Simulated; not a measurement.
Runs of the program on TaC. It takes space group Fm-3m (No. 225, cubic). The conventional cell has a = 4.446 Å, b = 4.446 Å, c = 4.446 Å, α = 90.00°, β = 90.00°, γ = 90.00°. Ta (site symmetry m-3m) is surrounded by 6 C at 2.22 Å. C (site symmetry m-3m) has 6 Ta at 2.22 Å as nearest neighbours.

```tsv
task	level	cell	k mesh	cutoff (eV)	atoms under strain	points for each segment of the path	gap on the mesh (eV)	pressure (GPa)	relaxed volume (Å³/atom)
elastic constants	PBEsol	as given	7 × 7 × 7	420	relaxed	-	none	(a)	-
relaxation of cell and atoms	revPBE	relaxed	10 × 10 × 10	420	-	-	-	0.0	11.31
band structure	r2SCAN	as given	10 × 10 × 10	500	-	14	none	(b)	-
relaxation of cell and atoms	BLYP	relaxed	10 × 10 × 10	420	-	-	-	0.0	11.57
band structure	BLYP	as given	10 × 10 × 10	420	-	14	none	17.2	-
```

Alike in all rows: potentials or basis built-in PAW; no spin polarisation; smearing fermi-dirac 0.05 eV.

Problem. Estimate the missing entries.

Solution. (a) -1.5; (b) 3.6.

Caveats: the PAW data sets come from PBE, with cores solved anew for the run's functional, which leaves a small shift of forces and pressure; the plane-wave basis is chosen anew once the cell has moved, so the energies of steps on either side of that aren't comparable (some runs); spin-orbit coupling is left out, which moves the levels of the heavy elements (some runs); elastic constants of metals need much finer meshes, so these are rough (some runs); so large a pressure means that the cell lies far from this level's equilibrium, or that cutoff or potentials fall short (some runs).

A k mesh can miss the band edges, and the runs leave out spin-orbit coupling on Ta.

A gap of «none» marks a metal or a gap under the smearing width.

Runs at the PBE level aren't shown here.

Wall time of the runs with 2 atoms in the input: BLYP band structure, 1.5 s; PBEsol elastic-constant run, 2.8 s; r2SCAN band structure, 3.2 s; BLYP cell relaxation, 4.2 s; revPBE cell relaxation, 4.2 s. They ran on 2 threads of Arm Neoverse V1 or Arm Neoverse V2. Launch command: `dft run input.yaml --threads 2 --pin off --max-ram 5632MiB --backend cpu --events-out ev --progress --plain --runs-dir out`. The times give a sense of scale, and aren't a controlled comparison. The hosts were shared, so the times are rough. The program was a development build.
